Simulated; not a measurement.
**ZnSe (Stilleite) under changes of volume**

One of the cells (22.757 Å³/atom); the others are scaled copies at fixed shape and fractional positions:

```
Se Zn
1.0
     0.00000    2.83380    2.83380
     2.83380    0.00000    2.83380
     2.83380    2.83380    0.00000
Se Zn
1 1
Direct
  0.75000 0.75000 0.75000
  0.00000 0.00000 0.00000
```

- Program: an electronic-structure code
- Functional: r2SCAN
- Potentials or basis: all-electron LAPW, scalar-relativistic
- Cutoff: 311 eV (chosen from the basis error)
- Basis error allowed: 0.001 eV/atom
- k mesh: 8 × 8 × 8
- Occupations: fermi-dirac, width 0.05 eV
- Spin: no spin polarisation

```tsv
volume (Å³/atom)	energy over the lowest point (meV/atom)	pressure (GPa)	gap on the mesh (eV)
21.391	18.27	4.6	2.14
21.846	7.73	2.9	2.05
22.301	?	?	?
22.757	0.00	0.0	1.87
23.212	1.89	-1.3	1.79
23.667	7.12	-2.4	1.71
24.122	15.32	-3.4	1.63
```

Task: What does the run at 22.301 Å³/atom give?

Result: Energy over the lowest point 1.80 meV/atom; pressure 1.3 GPa; gap on the mesh 1.96 eV.

Worked out: A Birch-Murnaghan fit of order 3 (a polynomial in V^(-2/3)) to the other rows has its minimum at 22.74 Å³/atom with B0 = V·E''(V) = 65 GPa and B' = 4.4. It gives 1.80 meV/atom at 22.301 Å³/atom, against the run's 1.80, and -dE/dV = 1.3 GPa, against 1.3. A straight line through the other rows of the gap, of slope -4.25 eV per unit of ln V (its deformation potential), gives 1.96 eV, against the run's 1.96.

Energies are extrapolated to zero smearing.

Spin-orbit coupling on Se is left out.

Cost: 7 timed runs behind this (r2SCAN single point; inputs of 2 atoms) took 29 to 34 s of wall time each (median 33 s), on one thread of Intel Xeon at 2.5 GHz (Skylake/Cascade Lake). Launch command: `dft run input.yaml --threads 1 --pin off --max-ram 3072MiB --backend cpu --events-out ev --progress --plain --runs-dir out`. The hosts were shared, so the times are rough. The program was a development build.
